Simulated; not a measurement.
The following input was run with an electronic-structure code.

```yaml
crystal:
  lattice:
    - [4.0672753406, 0.0, 0.0]
    - [0.0, 4.0672753406, 0.0]
    - [0.0, 0.0, 4.0672753406]
  atoms:
    - { symbol: Ti, position: [0.5, 0.5, 0.5], spin: 1.42 }
    - { symbol: Cd, position: [0.0, 0.0, 0.0] }
    - { symbol: O, position: [0.0, 0.0, 0.5] }
    - { symbol: O, position: [0.5, 0.0, 0.0] }
    - { symbol: O, position: [0.0, 0.5, 0.0] }
basis:
  ecutwfc: 420
kpoints:
  mp_grid: { grid: [10, 10, 10] }
  band_path:
    path:
      - [[0.0, 0.0, 0.0], [0.0, 0.5, 0.0], [0.5, 0.5, 0.0], [0.0, 0.0, 0.0], [0.5, 0.5, 0.5], [0.0, 0.5, 0.0]]
      - [[0.5, 0.5, 0.5], [0.5, 0.5, 0.0]]
    npoints: 14
hamiltonian:
  xc: pbe
scf:
  occupations: { method: gaussian, width: 0.1 }
  n_extra_bands: 12
output:
  forces: true
  stress: true
  eigenvalues: true
  populations: true
  dos: { projected: true, de: 0.02, nscf_kmesh: { grid: [15, 15, 15] } }
  bader: true
  write_density: true
  write_potential: true
  elf: true
  volumetric_format: npy
magnetization:
  spin_polarized: true
checkpoint:
  read: start.run
  write: ck
  compress: false
  write_wavefunctions: false
  write_every: 100000
```

Command:
```bash
dft run input.yaml --threads 1 --pin off --max-ram 2560MiB --backend cpu --events-out ev --progress --plain --runs-dir out
```

Level of theory: DFT PBE, scalar-relativistic, plane waves, PAW.

Part of what the program printed, abridged:

```
Warning: checkpoint.read: spin seed differs: saved 378cd2067d8f…, current b0c154048601…; the loaded state replaces the seed-built initial guess (but the starting_ns of a DFT+U solve that opens without the state's occupation matrices), so the run may converge into the producing seed's basin, or, where the symmetry group that follows from this deck's starting moments and starting_ns does not hold the saved magnetisation, lose that magnetisation at its first build. Where atoms have moved since the state was saved, this difference can also decide whether moments are moved with them. A self-consistent run of this deck without the state starts from its starting moments and, under a DFT+U term, its ...
scf.n_extra_bands = 12 over 25 filled bands (N_el = 50.0): the run solves 37 bands
Pseudopotentials: kind: paw
Pseudopotential: Ti, paw, valence charge 12, recommended cutoff 420 eV (normal)
Pseudopotential: Cd, paw, valence charge 20, recommended cutoff 420 eV (normal)
Pseudopotential: O, paw, valence charge 6, recommended cutoff 420 eV (normal)
Functional definition: PBE
Crystal: 5 atoms, lattice volume = 67.284 Å³
Basis set: ecut = 420 eV, 1357 PW (Γ), exchange–correlation on 60×60×60 points (8 copies of the dense FFT grid, shifted against one another)
Bands: 37, of which v1, the nominal top of the filled ones, is band 25 counted from 1 (24 counted from 0)
Symmetry: 48 space group operations
Space group: Pm-3m (ITA 221), of the structure as read, at distance tolerance 4.1e-5 Å
Magnetic group: BNS 221.92 (UNI 1594), of the structure as read, at distance tolerance 4.1e-5 Å
k-points: 56 of 1000
Initial density: read from a saved state, or passed on in memory by an earlier SCF of this step, an earlier step, the calling program or the single point that the run made first
Stability of the state it starts from, as read at its close in the collinear treatment: not read negative (Ritz values of 1 − χ₀K, real part plus size of imaginary part, from 0.87 to 1.0, by its mixing steps under the symmetry group of the SCF that read it); its run was given moments
Starting moments: Σ|m| = 1.42 μB on 1 of 5 sites; this step starts from the density that it was given
Initial wavefunctions: pseudopotential atomic-orbital guess
Functional: x = pbe(κ = 0.804, μ = 0.21951497), c = pbe(β = 0.06672455)
SCF iter   1: F=—  HF=-12450.427808 eV  |F-HF|=—  |Δ(HF+E_count)|=         —  Δρ=7.70e-7 (↑7.70e-7 ↓4.00e-7) dr2=1.26e-9  dr2_m=3.38e-11  M=1.147 μB ∫|m|=1.795 μB  β_m=0.30  ethr=9.82e-8  ⟨swp⟩=3.0  Hψ=24951  notcnv=0
spin=Collinear: Kerker preconditioning applied to the charge; magnetization (m = ρ↑ − ρ↓) channel mixes plain (no charge-response kernel on spin).
SCF iter   2: F=-12450.427808 eV  HF=-12450.427808 eV  |F-HF|=4.09e-9  |Δ(HF+E_count)|=   3.05e-8  Δρ=1.52e-6 (↑1.52e-6 ↓7.05e-7) dr2=4.37e-9  dr2_m=2.29e-10  M=1.147 μB ∫|m|=1.795 μB  ethr=2.52e-12  ⟨swp⟩=9.0  Hψ=20196  notcnv=0
SCF 1 converged in 2 iterations: F = -12450.427808 eV  dr2 = 4.37e-9
SCF converged after 2 iterations
Magnetization: 1.1469 μB (25.5735 up, 24.4265 down)
Absolute magnetization: 1.7954 μB (∫|ρ↑−ρ↓|, with the PAW one-centre terms)
Spin contamination: 0.1345 ħ² per cell (⟨S²⟩ above its minimum at these occupations)
Per-site moments (μB) at R_I (Å): [(1.29472447, 1.18634916), (-0.01459121, 0.83887553), (-0.09603809, 0.83887553), (-0.09603809, 0.83887553), (-0.09603809, 0.83887553)]
Free energy (F): -12450.427808 eV
Harris-Foulkes:  -12450.427808 eV  (|F-HF|=4.09e-9)
Internal energy: -12450.400605 eV  (E = F + TS)
E sigma→0 (E₀):  -12450.414206 eV
Entropy (-TS):   -0.027202 eV (-5.440 meV/atom)
Fermi energy:    9.457642 eV
--- Per-component energies (eV) ---
  E_band       = -651.434023
  E_kinetic    = 1288.065066
  E_local      = -5481.421039  (includes V_loc(G=0)·N_el)
  E_nonlocal   = 190.770534
  E_hartree    = 2392.021803
  E_xc         = -491.617430
  E_vxc        = -620.789292  (∫ρ·V_xc dr)
  E_paw        = -5601.670840  (= ΣΔE_a)
  E_vpaw       = -812.108972  (= ΣTr[D̂ρ^β])
  E_aug_tail   = 0.007313  (compensation charges beyond the density's cutoff)
  E_ewald      = -4746.556012
  E_smearing   = -0.027202  (= −TS)
--- Forces (eV/Å), atoms counted from 1 ---
  atom   1  Ti     0.00000000     0.00000000     0.00000000
  atom   2  Cd     0.00000000     0.00000000     0.00000000
  atom   3  O      0.00000000     0.00000000     0.00000000
  atom   4  O      0.00000000     0.00000000     0.00000000
  atom   5  O      0.00000000     0.00000000     0.00000000
--- Stress (GPa, compression-positive) ---
        0.043620       0.000000       0.000000
        0.000000       0.043620       0.000000
        0.000000       0.000000       0.043620
  P = ⅓ Tr σ = 0.0436 GPa (0.436 kbar)
--- Band table (eV; the first three rows and the last of 112) ---
  k-point 0 ↑: bands = ["-91.7696", "-52.8531", "-52.8531", "-52.8531", "-49.4032", "-25.5812", "-25.5812", "-25.5812", "-8.8349", "-7.8360", "-7.8360", "2.2694", "2.2694", "2.2694", "3.5787", "3.5787", "4.9224", "4.9224", "4.9224", "7.7001", "7.7001", "7.7001", "7.8498", "7.8498", "7.8498", "8.7316", "8.7316", "9.6764", "9.6764", "9.6764", "10.6778", "16.4901", "20.2945", "20.2945", "20.3069", "20.3069", "20.3069"]
  k-point 1 ↑: bands = ["-91.7696", "-52.8531", "-52.8530", "-52.8530", "-49.4031", "-25.5819", "-25.5811", "-25.5811", "-8.8014", "-7.8337", "-7.8281", "2.2342", "2.2342", "2.2705", "3.0520", "3.5792", "4.9585", "4.9585", "5.3303", "7.5218", "7.6772", "7.6772", "7.7496", "7.8425", "7.8425", "8.7740", "8.9113", "9.6757", "9.7567", "9.7567", "10.9501", "16.6421", "19.1781", "20.2216", "20.2216", "20.4013", "21.3834"]
  k-point 2 ↑: bands = ["-91.7696", "-52.8532", "-52.8530", "-52.8530", "-49.4031", "-25.5839", "-25.5810", "-25.5810", "-8.7120", "-7.8276", "-7.8063", "2.1470", "2.1470", "2.1971", "2.2736", "3.5805", "5.0434", "5.0434", "5.7815", "7.1944", "7.6214", "7.6214", "7.6623", "7.8369", "7.8369", "8.8826", "9.2409", "9.6736", "9.9548", "9.9548", "11.6100", "16.9736", "18.1610", "19.9966", "19.9966", "20.7041", "22.4173"]
  k-point 55 ↓: bands = ["-91.7846", "-52.8680", "-52.8680", "-52.8680", "-48.1028", "-24.2956", "-24.2956", "-24.2956", "-7.8277", "-7.8277", "-7.8277", "0.4238", "0.4238", "1.4914", "1.4914", "1.4914", "2.4702", "6.6900", "6.6900", "6.6900", "8.4526", "8.4526", "8.4526", "10.3362", "10.3362", "10.3362", "10.7318", "10.7318", "11.2359", "11.2359", "13.7331", "18.7513", "18.7513", "18.7513", "19.5839", "19.5839", "19.5839"]
--- Löwdin populations: 5 sites ---
  site symbol q [e]    m [muB]
     0     Ti     10.7076     1.4732
     1     Cd     18.2379    -0.0096
     2      O      6.9236    -0.1102
     3      O      6.9236    -0.1102
     4      O      6.9236    -0.1102
  spilling = 0.005671 (of n_electrons = 50.000000)
--- Bader charges: 5 sites ---
  site symbol charge [e]  shift [e]    m [muB]
     0     Ti      1.7737     0.0001     1.3822
     1     Cd      1.4801     0.0034    -0.0125
     2      O     -1.0846     0.0012    -0.0742
     3      O     -1.0846     0.0012    -0.0742
     4      O     -1.0846     0.0012    -0.0742
  estimated error of the sums over rays = 1.9e-4 e
```

The calculation finished and met its thresholds.

It took 57 s on 1 thread of Intel(R) Xeon(R) Platinum 8488C (Sapphire Rapids), with other jobs on the host, peak memory 0.58 GiB.

The run starts from the saved density of an earlier one, so iterations and time are fewer than from atoms.